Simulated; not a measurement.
## K₂AlH₂OF₅: do the settings matter for the field gradients?

This input was run with an electronic-structure code:

```yaml
crystal:
  lattice:
    - [4.6, -4.0595, 0.0]
    - [4.6, 4.0595, 0.0]
    - [0.0, 0.0, 7.486]
  atoms:
    - { symbol: K, position: [0.0792919155, 0.4996162465, 0.25] }
    - { symbol: K, position: [0.9207080845, 0.5003837535, 0.75] }
    - { symbol: K, position: [0.4996162465, 0.0792919155, 0.75] }
    - { symbol: K, position: [0.5003837535, 0.9207080845, 0.25] }
    - { symbol: Al, position: [0.0, 0.0, 0.0] }
    - { symbol: Al, position: [0.0, 0.0, 0.5] }
    - { symbol: H, position: [0.6153186989, 0.3846813011, 0.1468098492] }
    - { symbol: H, position: [0.3846813011, 0.6153186989, 0.6468098492] }
    - { symbol: H, position: [0.3846813011, 0.6153186989, 0.8531901508] }
    - { symbol: H, position: [0.6153186989, 0.3846813011, 0.3531901508] }
    - { symbol: O, position: [0.5402630199, 0.4597369801, 0.25] }
    - { symbol: O, position: [0.4597369801, 0.5402630199, 0.75] }
    - { symbol: F, position: [0.1953366091, 0.1953366091, 0.0] }
    - { symbol: F, position: [0.8046633909, 0.8046633909, 0.5] }
    - { symbol: F, position: [0.8046633909, 0.8046633909, 0.0] }
    - { symbol: F, position: [0.1953366091, 0.1953366091, 0.5] }
    - { symbol: F, position: [0.7767487822, 0.2232512178, -0.0033675834] }
    - { symbol: F, position: [0.2232512178, 0.7767487822, 0.4966324166] }
    - { symbol: F, position: [0.2232512178, 0.7767487822, 1.0033675834] }
    - { symbol: F, position: [0.7767487822, 0.2232512178, 0.5033675834] }
    - { symbol: F, position: [-0.0014612976, 1.0014612976, 0.25] }
    - { symbol: F, position: [1.0014612976, -0.0014612976, 0.75] }
kpoints:
  mp_grid: { grid: [4, 4, 3] }
scf:
  occupations: { method: fermi_dirac, width: 0.02 }
  n_extra_bands: 8
hamiltonian:
  xc: r2scan
  pseudopotentials: { kind: paw }
output:
  forces: true
  stress: true
  populations: true
  efg:
    quadrupole_moments_barn: { K: 0.0603, Al: 0.1466, H: 0.00285783, O: -0.02558 }
    contact_densities: true
```

It converged. Of its output the block on the nuclei alone is shown, without the SCF iterations, energies, forces and stress (one atom of each set):

```
--- PAW observables at the nuclei: V_zz in 10²¹ V/m², potentials from the cell's mean, atoms counted from 1 ---
  atom   1  K  V_zz =    +0.624887   η = 0.4287   by run symmetry: allowed   C_q = +0.9111 MHz
            electrostatic potential = -2063.474284 V   contact ρ = 34722.632709 e/Å³
  atom   5  Al V_zz =    +2.422694   η = 0.3464   by run symmetry: allowed   C_q = +8.5879 MHz
            electrostatic potential = -1223.598123 V   contact ρ = 10059.372581 e/Å³
  atom   7  H  V_zz =    +3.406592   η = 0.1198   by run symmetry: allowed   C_q = +0.2354 MHz
            electrostatic potential = -36.435758 V   contact ρ = 2.848113 e/Å³
  atom  11  O  V_zz =   -13.628114   η = 0.8441   by run symmetry: allowed   C_q = +8.4293 MHz
            electrostatic potential = -618.207001 V   contact ρ = 2149.963049 e/Å³
  atom  13  F  V_zz =    +5.946351   η = 0.0956   by run symmetry: allowed
            electrostatic potential = -735.645151 V   contact ρ = 3119.337948 e/Å³
  atom  17  F  V_zz =    +6.578447   η = 0.1800   by run symmetry: allowed
            electrostatic potential = -735.411020 V   contact ρ = 3119.400263 e/Å³
  atom  21  F  V_zz =   +10.811546   η = 0.0242   by run symmetry: allowed
            electrostatic potential = -734.438619 V   contact ρ = 3118.561235 e/Å³
```

**Question.** Can these gradients be trusted, and how do they compare with a run on standard settings?

**Answer.** As results of these settings, within the limits told below. Against the standard input the change is `scf.n_extra_bands`: not typed → 8; `hamiltonian.xc`: pbe → r2scan. A site carries the number of its first atom; V_zz in 10²¹ V/m².

```json
{"site": "K", "V_zz standard": "0.60", "η standard": "0.56", "V_zz here": "0.62", "η here": "0.43"}
{"site": "Al", "V_zz standard": "2.48", "η standard": "0.36", "V_zz here": "2.42", "η here": "0.35"}
{"site": "H", "V_zz standard": "3.50", "η standard": "0.11", "V_zz here": "3.41", "η here": "0.12"}
{"site": "O", "V_zz standard": "-13.27", "η standard": "0.85", "V_zz here": "-13.63", "η here": "0.84"}
{"site": "F13", "V_zz standard": "5.98", "η standard": "0.06", "V_zz here": "5.95", "η here": "0.10"}
{"site": "F17", "V_zz standard": "6.74", "η standard": "0.19", "V_zz here": "6.58", "η here": "0.18"}
{"site": "F21", "V_zz standard": "10.95", "η standard": "0.02", "V_zz here": "10.81", "η here": "0.02"}
```

The largest change of V_zz is on O, from -13.27 to -13.63. In per cent, |V_zz| changes by +5 on K, -2 on Al, -3 on H, +3 on O, -2 to 0 on F (all sites that start above 0.5). The cutoff that the program takes moves with it, from 420 to 500 eV. At these positions, which the reference run relaxed to, the changed run has forces up to 0.5 eV/Å, so its atoms aren't at their own equilibrium.

On the reference run: The lattice is static: at room temperature water may turn and average the couplings of its hydrogen. The entry's hydrogen positions were far off; the other atoms hardly move on relaxation.

Cost: of two timed runs behind this (inputs of 22 atoms), the shorter took 30 s of wall time and the longer 86 s, on one thread of Intel Xeon 6975P-C (Granite Rapids). Launch command: `dft run input.yaml --threads 1 --pin off --max-ram 2560MiB --backend cpu --events-out ev --progress --plain --runs-dir out`. The hosts were shared, so the times are rough. The program was a development build.
